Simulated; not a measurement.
Runs of the program on EuZn2P2. It takes space group P-3m1 (No. 164, trigonal). The conventional cell has a = 4.064 Å, b = 4.064 Å, c = 6.911 Å, α = 90.00°, β = 90.00°, γ = 120.00°. Eu (site symmetry -3m) is surrounded by 6 P at 3.00 Å. Zn (site symmetry 3m) has 4 P at 2.44 to 2.51 Å as nearest neighbours. P (site symmetry 3m) is surrounded by 4 Zn at 2.44 to 2.51 Å. The cell is a database's computed one.

| cell | target pressure (GPa) | gap on the mesh (eV) | pressure (GPa) | moment (μB) | largest force (eV/Å) |
| --- | --- | --- | --- | --- | --- |
| relaxed to 2 GPa | 2 | none | 2.0 | 6.99 | - |
| relaxed to 20 GPa | 20 | none | 20.0 | 6.97 | 0.01 |
| relaxed to 5 GPa | 5 | none | 5.0 | 6.99 | - |
| relaxed to 10 GPa | 10 | none | 10.0 | 6.99 | - |
| relaxed | 0 | none | 0.0 | 6.99 | 0.01 |
| relaxed to 30 GPa | 30 | none | 30.0 | (a) | - |

Alike in all rows: task relaxation of cell and atoms; level PBE; potentials or basis built-in PAW; spin collinear, ferromagnetic start; k mesh 8 × 8 × 4; cutoff (eV) 420; smearing fermi-dirac 0.05 eV.

**Question.** Fill in the values left out.

**Answer.** (a) 6.95.

Caveats: the plane-wave basis is chosen anew once the cell has moved, so the energies of steps on either side of that aren't comparable; spin-orbit coupling is left out, which moves the levels of the heavy elements; a cell with one magnetic atom can't hold antiferromagnetic order, which such compounds often take; without U or exact exchange the f levels are misplaced, which can close gaps and shift moments and volumes.

A k mesh can miss the band edges, and the runs leave out spin-orbit coupling on Eu.

A gap of «none» marks a metal or a gap under the smearing width.

Cost: 6 timed runs behind this (PBE cell relaxation; inputs of 5 atoms) took 42 to 71 s of wall time each (median 63 s), on 2 threads of Arm Neoverse V2. Launch command: `dft run input.yaml --threads 2 --pin off --max-ram 5632MiB --backend cpu --events-out ev --progress --plain --runs-dir out`. The hosts were shared, so the times are rough. The program was a development build.
